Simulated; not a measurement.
**SnPb2O4 — ¹¹⁹Sn Mössbauer parameters**

Cell: a Materials Project structure (computed, not necessarily an observed phase), atoms as given.

```cif
data_structure
_symmetry_space_group_name_H-M 'P 1'
_symmetry_Int_Tables_number 1
_cell_length_a 8.8020
_cell_length_b 8.8020
_cell_length_c 6.3584
_cell_angle_alpha 90.000
_cell_angle_beta 90.000
_cell_angle_gamma 90.000
_cell_volume 492.61
loop_
_atom_site_label
_atom_site_type_symbol
_atom_site_fract_x
_atom_site_fract_y
_atom_site_fract_z
_atom_site_occupancy
Sn1 Sn 0.00000 0.50000 0.75000 1
Sn2 Sn 0.50000 0.00000 0.25000 1
Sn3 Sn 0.00000 0.50000 0.25000 1
Sn4 Sn 0.50000 0.00000 0.75000 1
Pb5 Pb 0.35752 0.66105 0.00000 1
Pb6 Pb 0.64248 0.33895 0.00000 1
Pb7 Pb 0.14248 0.16105 0.00000 1
Pb8 Pb 0.85752 0.83895 0.00000 1
Pb9 Pb 0.83895 0.14248 0.50000 1
Pb10 Pb 0.16105 0.85752 0.50000 1
Pb11 Pb 0.66105 0.64248 0.50000 1
Pb12 Pb 0.33895 0.35752 0.50000 1
O13 O 0.37608 0.09606 0.50000 1
O14 O 0.62392 0.90394 0.50000 1
O15 O 0.12392 0.59606 0.50000 1
O16 O 0.87608 0.40394 0.50000 1
O17 O 0.40394 0.12392 0.00000 1
O18 O 0.59606 0.87608 0.00000 1
O19 O 0.09606 0.62392 0.00000 1
O20 O 0.90394 0.37608 0.00000 1
O21 O 0.16528 0.33472 0.75000 1
O22 O 0.83472 0.66528 0.75000 1
O23 O 0.33472 0.83472 0.25000 1
O24 O 0.66528 0.16528 0.25000 1
O25 O 0.33472 0.83472 0.75000 1
O26 O 0.66528 0.16528 0.75000 1
O27 O 0.16528 0.33472 0.25000 1
O28 O 0.83472 0.66528 0.25000 1
```

Atoms are numbered from 1 in the order listed; like atoms form one site, named after its first atom.

The numbers come from a DFT calculation (PBE, plane waves and PAW, scalar-relativistic, 420 eV cutoff, Γ-centred 3×3×3 k-points, Fermi–Dirac smearing 0.02 eV).

Isomer shifts (against SnO₂) follow from the electron density at the nucleus, δ = α(ρ − ρ₀), with α = 0.099 mm s⁻¹ a₀³ and ρ₀ = 183191.44 a₀⁻³ from a line fitted to 8 measured compounds at this level of theory (rms miss 0.12 mm/s). ΔE_Q = ½eQV_zz(1 + η²/3)^½ with Q = -0.132 b for the 23.9 keV state.

(1) What would the ¹¹⁹Sn spectrum's parameters be?

## Answers

(1) 

```csv
site,atoms,first shell,ρ − ρ₀ (a₀⁻³),δ (mm/s),ΔE_Q (mm/s),η
Sn,"1, 2, 3, 4",6 O at 2.06–2.11 Å,1.9,0.18,-0.62,0.34
```

The shift of Sn is typical of Sn(IV) in an ionic setting.

The largest force is 0.3 eV/Å, so the atoms aren't at the calculated equilibrium and relaxing them would move these values. Without spin–orbit coupling (the program notes it for Sn) the gradients can shift by some per cent, and by up to a factor of two, as the program warns.

The run took 56 s of wall time (56 s of CPU time) and 1.1 GiB at its peak, on 1 thread of Intel Xeon Platinum 8488C (Sapphire Rapids) (x86_64; 48 cores open to the job, memory cap 2.5 GiB, no GPU), a shared host with a load of 0.9 a core.
